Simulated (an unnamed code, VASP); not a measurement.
Si in VASP and in the unnamed code

```xyz
1
Lattice="-1.5266 1.5266 1.5266 1.5266 -1.5266 1.5266 1.5266 1.5266 -1.5266" Properties=species:S:1:pos:R:3 pbc="T T T"
Si    0.0000    0.0000    0.0000
```

Alike in both runs: task relaxation of cell and atoms; functional PBEsol; k mesh 20 × 20 × 20; occupations gaussian, width 0.1 eV; no spin polarisation.

|  | VASP | unnamed code |
| --- | --- | --- |
| version | VASP 6.6.1 | unnamed code |
| potentials or method | VASP PAW PBE potentials, release 64 (Si) | scalar-relativistic, plane waves, PAW |
| plane-wave cutoff (eV) | 600 | 420 |
| valence electrons in the cell | 4 | 4 |

```csv
,VASP,unnamed code,unnamed code less VASP
"gap on the k mesh at the Fermi level, each at its own relaxed structure (eV)",none,none,-
relaxed volume (Å³/atom),14.28,14.24,-0.038
relaxed cell length with the largest relative difference (Å),2.647,2.645,-0.0023
```

A gap of «none» marks a metal or a gap that the smearing closes.

Caveats: the PAW data sets were made with another functional, which shifts forces and pressure a little (VASP). Zero-point motion and thermal expansion aren't in these numbers.

How long it took:

- unnamed code: 8.6 s of wall time on 1 thread of an Arm Neoverse N1, started by `dft run input.yaml --threads 1 --pin off --max-ram 2560MiB --backend cpu --events-out ev --progress --plain --runs-dir out`.

Each time is that of a single run on a shared host, so it is rough. The unnamed code's time covers its whole relaxation, of 3 steps. The unnamed code was a development build. These times show the scale of the cost.
